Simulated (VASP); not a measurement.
# ZrO2: single point with PBE

The system is ZrO2.

```
CELL_PARAMETERS angstrom
5.26000 0.00000 0.00000
0.00000 5.06800 0.00000
0.00000 0.00000 5.07700
ATOMIC_POSITIONS crystal
Zr 0.53000 0.73300 0.25000
Zr 0.47000 0.26700 0.75000
Zr 0.03000 0.26700 0.25000
Zr 0.97000 0.73300 0.75000
O 0.72900 0.46300 0.50000
O 0.27100 0.53700 0.00000
O 0.22900 0.53700 0.50000
O 0.77100 0.46300 0.00000
O 0.86100 0.93200 0.39400
O 0.13900 0.06800 0.89400
O 0.36100 0.06800 0.39400
O 0.63900 0.93200 0.89400
```

Measurements of this composition are mostly on another form, of space group No. 14.

```yaml
Program: VASP 6.6.1
Task: single point
Functional: PBE
Potentials_or_basis: VASP PAW PBE potentials, release 64 (Zr_sv, O)
Cutoff: 520 eV
k_mesh: 5 × 5 × 5
Occupations: fermi-dirac, width 0.05 eV
Spin: no spin polarisation
Further_INCAR_settings: ALGO = Normal; EDIFF = 1e-07; NBANDS = 60
```

```json
{
 "Pressure": "6.5 GPa",
 "Largest force": "0.233 eV/Å",
 "Band gap on the k mesh": "3.88 eV, indirect (least direct gap 4.07 eV)"
}
```

Forces in eV/Å, atoms in the order of the input:
```
Zr  -0.003  0.175  0.154
Zr   0.003 -0.175  0.154
Zr  -0.003 -0.175  0.154
Zr   0.003  0.175  0.154
O    0.083 -0.005 -0.124
O   -0.083  0.005 -0.124
O    0.083  0.005 -0.124
O   -0.083 -0.005 -0.124
O    0.188  0.117 -0.030
O   -0.188 -0.117 -0.030
O    0.188 -0.117 -0.030
O   -0.188  0.117 -0.030
```

Stress tensor (GPa, compression positive):
```
7.02 0.00 0.00
0.00 5.77 0.00
0.00 0.00 6.79
```

Levels at points of the mesh, in eV from the valence-band top:
| k point | band 44 | band 45 | band 46 | band 47 | band 48 | band 49 | band 50 | band 51 | band 52 | band 53 |
| --- | --- | --- | --- | --- | --- | --- | --- | --- | --- | --- |
| (0.00, 0.00, 0.00) | -0.94 | -0.79 | -0.30 | -0.14 | 0.00 | 4.39 | 4.43 | 4.63 | 4.94 | 4.97 |

It took 120 s on 1 thread of Intel(R) Xeon(R) 6975P-C (Granite Rapids) (shared host), peak memory 0.33 GiB.

Caveat: an odd mesh through Γ misses points on the zone boundary, where band edges often lie.
